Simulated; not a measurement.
## Gd₂InGe₂

Level of theory: DFT, r²SCAN, scalar-relativistic, collinear spin; plane waves to 500 eV with PAW datasets, Γ-centred 4×4×6 mesh, 0.05 eV Gaussian smearing. The datasets are the program's generated set soft_2.

```yaml
crystal:
  lattice:
    - [7.47643, 0.00000, 0.00000]
    - [0.00000, 7.40412, 0.00000]
    - [0.00000, 0.00000, 4.22426]
  atoms:
    - { symbol: Gd, position: [0.17900, 0.68011, 0.50000] }
    - { symbol: Gd, position: [0.32100, 0.18011, 0.50000] }
    - { symbol: Gd, position: [0.82100, 0.31989, 0.50000] }
    - { symbol: Gd, position: [0.67900, 0.81989, 0.50000] }
    - { symbol: In, position: [0.00000, 0.00000, 0.00000] }
    - { symbol: In, position: [0.50000, 0.50000, 0.00000] }
    - { symbol: Ge, position: [0.38192, 0.88064, 0.00000] }
    - { symbol: Ge, position: [0.11808, 0.38064, 0.00000] }
    - { symbol: Ge, position: [0.61808, 0.11936, 0.00000] }
    - { symbol: Ge, position: [0.88192, 0.61936, 0.00000] }
```

The chain of runs began from a measured cell (COD), expanded in volume.

Magnetic state: antiferromagnetic, site spin moments Gd 7.12, -7.12 μB.

Problem. Which orbitals carry the states at the Fermi level, and how many states are there?

Solution. Within 0.1 eV of it: Gd 5d 49 %, Ge 4p 18 %, In 5s 10 % (shares among the projected shells). The density of states at the Fermi level is about 5 states/eV per cell, averaged over 0.3 eV.

Density of states (tetrahedra, averaged over 0.5 eV; states/eV per cell of 10 atoms; energy in eV from the Fermi level):

```json
{"E (eV)": "-6.60", "DOS": "0.4"}
{"E (eV)": "-6.10", "DOS": "4.7"}
{"E (eV)": "-5.60", "DOS": "56.5"}
{"E (eV)": "-5.10", "DOS": "2.3"}
{"E (eV)": "-4.60", "DOS": "0.9"}
{"E (eV)": "-4.10", "DOS": "2.6"}
{"E (eV)": "-3.60", "DOS": "4.4"}
{"E (eV)": "-3.10", "DOS": "5.2"}
{"E (eV)": "-2.60", "DOS": "6.2"}
{"E (eV)": "-2.10", "DOS": "7.8"}
{"E (eV)": "-1.60", "DOS": "6.5"}
{"E (eV)": "-1.10", "DOS": "4.8"}
{"E (eV)": "-0.60", "DOS": "2.2"}
{"E (eV)": "-0.10", "DOS": "4.8"}
{"E (eV)": "0.40", "DOS": "3.7"}
{"E (eV)": "0.90", "DOS": "9.7"}
{"E (eV)": "1.40", "DOS": "51.2"}
{"E (eV)": "1.90", "DOS": "12.7"}
{"E (eV)": "2.40", "DOS": "5.8"}
{"E (eV)": "2.90", "DOS": "6.8"}
{"E (eV)": "3.40", "DOS": "6.8"}
{"E (eV)": "3.90", "DOS": "8.9"}
```

Without a U the 4f levels of Gd lie too near the Fermi level, so their share of the states there, and what hangs on it, is overstated. These numbers lack spin–orbit coupling. The run wasn't fully tested for a lower electronic state. Site moments are of spin, integrated over atomic spheres.

Run time: the run behind this (10 atoms in its input, 2 SCF iterations) took 2.7 min of wall time on 4 threads of AMD EPYC 9R45 (Zen 5), with a peak memory of 5 GiB. Launch command: `dft run input.yaml --threads 4 --pin off --max-ram 8192MiB --backend cpu --events-out ev --progress --plain --runs-dir out`. The host was shared with other jobs. The program was a development build.
